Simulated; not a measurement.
# Diffusion barrier of Ag in AlP, part 2 of 2

How high is the barrier in AlP when interstitial Ag hops to an equivalent place? Supercell of 32 sites with charge +1; relaxed ends, then a climbing-image band.

DFT PBEsol, scalar-relativistic, plane waves, PAW. The steps go on from the part before.

**7. What the band shows**

The 3 inner images lie between the fixed ends 0 and 4. Energy is taken from image 0, and the path length is the program's own coordinate along the band.

| image | path (Å) | energy (eV) | Ag33 x y z (Å) | band force (eV/Å) |
| --- | --- | --- | --- | --- |
| 0 | 0.000 | 0.0000 | -2.74 -2.74 -2.73 | - |
| 1* | 1.290 | 0.5359 | -2.02 -3.45 -2.04 | 0.015 |
| 2 | 2.517 | 0.2171 | -1.35 -4.13 -1.39 | 0.047 |
| 3 | 3.745 | 0.5338 | -0.68 -4.79 -2.08 | 0.004 |
| 4 | 4.972 | 0.0000 | 0.00 -5.47 -2.73 | - |

The star marks the climbing image.

image, energy (eV) and a bar:
```
        0      0.000 
        1      0.536 ##############################
        2      0.217 ############
        3      0.534 ##############################
        4      0.000
```

How the highest energy settled:

```
iteration  highest image above image 0 (eV)  largest band force (eV/Å)
        1                           21.9201                     72.613
        2                            8.1814                     29.859
        3                            4.0825                     16.026
        4                            1.9109                      7.776
        5                            0.9597                      3.819
        6                            0.5289                      1.745
        7                            0.5299                      1.144
        8                            0.5341                      0.659
        9                            0.5340                      0.224
       10                            0.5376                      1.180
       11                            0.5368                      0.123
       12                            0.5359                      0.047
```

Positions of all images (Å):

```xyz
33
Lattice="-5.471 5.471 -5.471 5.471 -5.471 -5.471 -5.471 -5.471 5.471" Properties=species:S:1:pos:R:3 pbc="T T T" image=0 dE=0.0000
Al   -2.736    0.070   -2.735
Al   -2.736   -2.736    0.070
Al   -2.736   -5.471    2.735
Al   -5.471    2.736   -2.736
Al   -2.736    2.735   -5.472
Al   -5.415   -0.057   -0.056
Al   -5.471   -2.736    2.736
Al    2.736   -5.471   -2.735
Al   -5.414   -5.414   -5.413
Al   -2.736   -2.735   -5.540
Al   -2.736   -5.541   -2.735
Al    0.069   -2.735   -2.735
Al    2.736   -2.735   -5.472
Al   -0.057   -5.414   -0.057
Al   -5.541   -2.736   -2.735
Al   -0.058   -0.057   -5.413
P    -4.106    1.385   -1.365
P    -4.106   -1.365    1.385
P    -4.106   -4.106    4.086
P    -1.365   -1.366   -6.856
P    -4.105    4.086   -4.106
P    -1.307   -4.165   -4.165
P    -1.365   -6.856   -1.366
P     1.385   -4.107   -1.365
P     4.085   -4.105   -4.106
P    -4.165   -1.306   -4.165
P    -4.166   -4.166   -1.305
P    -1.306   -1.306   -1.306
P     1.385   -1.366   -4.106
P    -1.365   -4.105    1.386
P    -6.857   -1.365   -1.365
P    -1.366    1.386   -4.105
Ag   -2.737   -2.735   -2.734
33
Lattice="-5.471 5.471 -5.471 5.471 -5.471 -5.471 -5.471 -5.471 5.471" Properties=species:S:1:pos:R:3 pbc="T T T" image=1 dE=0.5359
Al   -2.750    0.027   -2.770
Al   -2.812   -2.659    0.177
Al   -2.714   -5.446    2.740
Al   -5.496    2.714   -2.731
Al   -2.710    2.713   -5.517
Al   -5.427   -0.044   -0.068
Al   -5.496   -2.760    2.737
Al    2.760   -5.446   -2.734
Al   -5.427   -5.422   -5.447
Al   -2.749   -2.722   -5.518
Al   -2.813   -5.668   -2.833
Al    0.197   -2.658   -2.833
Al    2.758   -2.761   -5.517
Al   -0.007   -5.464   -0.028
Al   -5.498   -2.721   -2.770
Al   -0.049   -0.044   -5.447
P    -4.103    1.371   -1.394
P    -4.163   -1.308    1.443
P    -4.103   -4.097    4.080
P    -1.374   -1.368   -6.862
P    -4.163    4.007   -4.184
P    -1.336   -4.135   -4.247
P    -1.371   -6.850   -1.392
P     1.379   -4.100   -1.392
P     4.100   -4.097   -4.123
P    -4.105   -1.367   -4.125
P    -4.228   -4.136   -1.357
P    -1.335   -1.243   -1.357
P     1.464   -1.308   -4.184
P    -1.371   -4.100    1.359
P    -6.842   -1.368   -1.394
P    -1.374    1.371   -4.123
Ag   -2.023   -3.448   -2.041
33
Lattice="-5.471 5.471 -5.471 5.471 -5.471 -5.471 -5.471 -5.471 5.471" Properties=species:S:1:pos:R:3 pbc="T T T" image=2 dE=0.2171
Al   -2.724    0.023   -2.764
Al   -2.838   -2.633    0.054
Al   -2.728   -5.459    2.706
Al   -5.483    2.728   -2.765
Al   -2.720    2.731   -5.523
Al   -5.486    0.015   -0.058
Al   -5.482   -2.753    2.701
Al    2.753   -5.460   -2.770
Al   -5.485   -5.451   -5.527
Al   -2.724   -2.747   -5.530
Al   -2.838   -5.571   -2.876
Al    0.100   -2.634   -2.876
Al    2.741   -2.751   -5.523
Al    0.116   -5.587    0.069
Al   -5.494   -2.747   -2.764
Al   -0.020    0.014   -5.527
P    -4.108    1.371   -1.411
P    -4.167   -1.304    1.384
P    -4.104   -4.101    4.059
P    -1.370   -1.367   -6.883
P    -4.169    4.046   -4.209
P    -1.370   -4.101   -4.152
P    -1.367   -6.854   -1.407
P     1.383   -4.104   -1.407
P     4.100   -4.101   -4.147
P    -4.032   -1.439   -4.071
P    -4.114   -4.103   -1.411
P    -1.369   -1.357   -1.411
P     1.425   -1.302   -4.209
P    -1.365   -4.106    1.335
P    -6.842   -1.363   -1.411
P    -1.370    1.371   -4.147
Ag   -1.346   -4.125   -1.386
33
Lattice="-5.471 5.471 -5.471 5.471 -5.471 -5.471 -5.471 -5.471 5.471" Properties=species:S:1:pos:R:3 pbc="T T T" image=3 dE=0.5338
Al   -2.711    0.025   -2.734
Al   -2.730   -2.742   -0.027
Al   -2.711   -5.449    2.740
Al   -5.493    2.711   -2.731
Al   -2.685    2.784   -5.443
Al   -5.459   -0.012   -0.048
Al   -5.459   -2.763    2.703
Al    2.763   -5.483   -2.768
Al   -5.494   -5.446   -5.516
Al   -2.784   -2.687   -5.542
Al   -2.932   -5.543   -2.828
Al    0.072   -2.539   -2.828
Al    2.687   -2.786   -5.443
Al    0.072   -5.543    0.176
Al   -5.496   -2.760   -2.734
Al   -0.025    0.022   -5.516
P    -4.105    1.362   -1.392
P    -4.104   -1.367    1.348
P    -4.105   -4.107    4.077
P    -1.364   -1.366   -6.865
P    -4.198    4.047   -4.181
P    -1.404   -4.067   -4.250
P    -1.404   -6.966   -1.353
P     1.494   -4.067   -1.353
P     4.107   -4.109   -4.123
P    -4.047   -1.424   -4.030
P    -4.115   -4.104   -1.390
P    -1.367   -1.356   -1.390
P     1.424   -1.274   -4.181
P    -1.367   -4.104    1.360
P    -6.833   -1.367   -1.392
P    -1.362    1.364   -4.123
Ag   -0.679   -4.792   -2.076
33
Lattice="-5.471 5.471 -5.471 5.471 -5.471 -5.471 -5.471 -5.471 5.471" Properties=species:S:1:pos:R:3 pbc="T T T" image=4 dE=0.0000
Al   -2.735    0.001   -2.736
Al   -2.679   -2.792   -0.056
Al   -2.735   -5.471    2.736
Al   -5.471    2.735   -2.735
Al   -2.679    2.793   -5.413
Al   -5.472    0.000   -0.069
Al   -5.472   -2.805    2.736
Al    2.805   -5.471   -2.735
Al   -5.471   -5.471   -5.472
Al   -2.793   -2.678   -5.528
Al   -2.805   -5.471   -2.735
Al    0.000   -2.666   -2.735
Al    2.678   -2.793   -5.413
Al    0.000   -5.471    0.070
Al   -5.472   -2.736   -2.736
Al    0.000    0.000   -5.472
P    -4.101    1.370   -1.385
P    -4.042   -1.429    1.306
P    -4.100   -4.121    4.105
P    -1.351   -1.371   -6.837
P    -4.121    4.102   -4.106
P    -1.430   -4.041   -4.165
P    -1.430   -6.901   -1.305
P     1.430   -4.041   -1.306
P     4.121   -4.101   -4.106
P    -4.101   -1.370   -4.085
P    -4.121   -4.100   -1.365
P    -1.371   -1.350   -1.365
P     1.370   -1.350   -4.105
P    -1.370   -4.100    1.385
P    -6.841   -1.371   -1.385
P    -1.370    1.350   -4.106
Ag   -0.001   -5.471   -2.734
```

**8. What came out**

The summary covers parts 1 to 2.

| quantity | value |
| --- | --- |
| barrier forwards | 0.54 eV |
| barrier backwards | 0.54 eV |
| second end relative to first | 0.000 eV |
| highest image | 1 of 0 to 4, climbing |
| band iterations | 12 |
| neighbours of Ag at the start; at the top | 4 P at 2.48 Å, 3 Al at 2.80 Å, 3 Al at 2.81 Å; 3 P at 2.41 Å, 1 Al at 2.48 Å, 2 Al at 2.49 Å |

In words: The top lies 0.54 eV above the first end, or 21 kT at room temperature. Both ends agree in energy to 1 meV. Image 2 sits in a dip between two rises: the path passes through another minimum, and each half would need a band of its own. The input switches the test of curvatures off, so the top was not shown to be a first-order saddle. The small cell leaves errors of about a tenth of an eV.

Wall time of the runs, where recorded: PBEsol cell relaxation (2 atoms), 1.2 s; PBEsol relaxation (33 atoms), 46 s; PBEsol path search (33 atoms), 6.6 min. They ran on 4 threads of Arm Neoverse V2. Launch command: `dft run input.yaml --threads 4 --pin off --max-ram 8192MiB --backend cpu --events-out ev --progress --plain --runs-dir out`. The times give a sense of scale, and aren't a controlled comparison. The hosts were shared with other jobs. The program was a development build.
